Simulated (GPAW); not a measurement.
Runs of GPAW 26.7.0 on Ti. Symmetry: P6_3/mmc, No. 194, hexagonal system. Conventional cell: a = 2.950 Å, b = 2.950 Å, c = 4.680 Å, α = 90.00°, β = 90.00°, γ = 120.00°. Ti (site symmetry -6m2) has 12 Ti at 2.89 to 2.95 Å as nearest neighbours. 

```tsv
task	level	potentials or basis	cell	cutoff (eV)	smearing	eigensolver	optimizer	fmax	max steps	convergence	grid spacing	gap on the mesh (eV)	pressure (GPa)	relaxed volume (Å³/atom)
relaxation of cell and atoms	BLYP	PAW data sets generated in the run's folder for this functional, pw	relaxed	600	fermi-dirac 0.05 eV	davidson	BFGS	0.01 eV/Å	60	density=1e-05 forces=0.0001	-	none	-0.1	(a)
relaxation of cell and atoms	revPBE	the program's PAW data sets (release 1.2.1) made for this functional, pw	relaxed	600	fermi-dirac 0.05 eV	-	BFGS	0.02 eV/Å	40	density=1e-05 forces=0.0001	-	none	-0.1	17.69
band structure	BLYP	PAW data sets generated in the run's folder for this functional, pw	as given	600	fermi-dirac 0.05 eV	davidson	-	-	-	-	-	-	0.3	-
phonons	PBE+D3	GPAW PAW data sets (gpaw-data 1.2.1), fd	atoms relaxed	-	fermi-dirac 0.05 eV	-	-	-	-	density=1e-06 eigenstates=1e-09	0.16 Å	none	-	-
single point	PBE	GPAW PAW data sets (gpaw-data 1.2.1), pw	as given	600	gaussian 0.012 eV	-	-	-	-	-	-	none	-2.0	-
```

Alike in all rows: no spin polarisation; k mesh 10 × 10 × 6.

Task: Estimate the missing entries.

Result: (a) 17.70.

Caveats: the real-space grid changes only in steps as the cell moves (some runs); the real-space grid adds noise to forces (some runs); pairwise dispersion overbinds metals, which lowers pressure and volume (some runs).

A gap of «none» marks a metal or a gap under the smearing width.

Wall times: PBE single point (2 atoms), 34 s; BLYP band structure (2 atoms), 61 s; revPBE cell relaxation (2 atoms), 1.8 min; BLYP cell relaxation (2 atoms), 2.3 min; PBE+D3 phonon run, 14 min. They ran on one thread of Arm Neoverse V1 or Arm Neoverse V2. This isn't a like-for-like benchmark. The hosts were shared with other jobs, which can slow a run.
